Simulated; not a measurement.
A plane-wave DFT run (scalar-relativistic PAW potentials unless the input names others): input and command.

```yaml
crystal:
  lattice:
    - [2.0630369621, -2.0630369621, 0.0]
    - [2.0630369621, 2.0630369621, 0.0]
    - [0.0, 0.0, 2.9298676927]
  atoms:
    - { symbol: Al, position: [0.0, 0.0, 0.0], spin: 2.0 }
    - { symbol: Ni, position: [0.5, 0.5, 0.5] }
basis:
  ecutwfc: 420
kpoints:
  mp_grid: { grid: [16, 16, 14] }
hamiltonian:
  xc: pbe
scf:
  occupations: { method: gaussian, width: 0.1 }
  max_iter: 100
output:
  forces: true
  eigenvalues: true
  stress: true
```

```bash
dft run input.yaml --threads 1 --pin off --max-ram 2560MiB --backend cpu --events-out ev --progress --plain --runs-dir out
```

Task: What is wrong with this input?

Result: The program refuses it, because of a moment without spin polarisation (crystal.atoms[0].spin: not typed → 2.0). Without that key it is accepted.

Abridged log:
```
Error: inconsistent input (magnetization.spin_polarized): false but per-atom `spin:`, `per_species`, `initial_magnetization`, `magnetic_field`, or `spin_locking` is set
```